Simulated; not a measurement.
Input and command of a plane-wave DFT calculation:

```yaml
crystal:
  lattice:
    - [3.9003791236, 0.0, 0.0]
    - [0.0, 3.9003791236, 0.0]
    - [0.0, 0.0, 3.9003791236]
  atoms:
    - { symbol: Ag, position: [0.0, 0.0, 0.0] }
    - { symbol: Pt, position: [0.0, 0.5, 0.5] }
    - { symbol: Pt, position: [0.5, 0.0, 0.5] }
    - { symbol: Pt, position: [0.5, 0.5, 0.0] }
basis:
  ecutwfc: 420
kpoints:
  mp_grid: { grid: [10, 10, 10] }
hamiltonian:
  xc: pbesol
scf:
  occupations: { method: gaussian, width: 0.1 }
output:
  forces: true
  stress: true
  eigenvalues: true
```

```bash
dft run input.yaml --threads 1 --pin off --max-ram 2560MiB --backend cpu --events-out ev --progress --plain --runs-dir out
```

Processor: Arm Neoverse V1, 1 thread, on a host shared with other jobs.

Problem. How long does it run, and how much memory does it take?

Solution. About 7 s on 1 thread of Arm Neoverse V1, on a shared host, peak memory 0.38 GiB. It solves 44 bands at 56 k points (the mesh reduced by symmetry) with about 1189 plane waves, in 6 SCF iterations.
